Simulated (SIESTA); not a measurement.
Crystal: NiS.

```
CELL_PARAMETERS angstrom
3.42500 0.00000 0.00000
-1.71250 2.96614 0.00000
0.00000 0.00000 5.34000
ATOMIC_POSITIONS crystal
Ni 0.00000 0.00000 0.50000
Ni 0.00000 0.00000 0.00000
S 0.66667 0.33333 0.75000
S 0.33333 0.66667 0.25000
```

Base run:

* Program: SIESTA 5.4.2
* Functional: PBE
* Potentials or basis: PseudoDojo 0.4 standard (PBE files)
* Basis: TZDP (energy shift 0.002 Ry)
* Grid cutoff: 800 Ry
* Energy shift: 0.002 Ry
* k mesh: 9 × 9 × 5
* Occupations: fermi-dirac, width 0.05 eV
* Spin: collinear spin, ferromagnetic start
* Starting moments: [1.0, 1.0, 0.0, 0.0] μB

Its results: band gap on the k mesh none (metal or under the smearing width); pressure -0.6 GPa; net moment 0.00 μB per cell.

Q: The run is repeated on the same cell with these changes: basis from TZDP (energy shift 0.002 Ry) to DZ (energy shift 0.002 Ry). What comes out?

A: Band gap on the k mesh none (metal or under the smearing width); pressure 8.2 GPa; net moment 0.00 μB per cell.

Caveats: semicore shells carry a single zeta, which can move pressures by several GPa and volumes by a few percent; the basis of atomic orbitals isn't converged, which shifts pressures, moduli and gaps; the basis has no polarisation orbitals (some runs).

Run times: of two timed runs behind this (PBE band structure; inputs of 4 atoms), the shorter took 55 s of wall time and the longer 6.7 min, on one thread of Arm Neoverse V1 or Arm Neoverse V2. Launch command: `siesta < NiS.fdf > NiS.out 2>&1`. The hosts were shared with other jobs, which can slow a run.
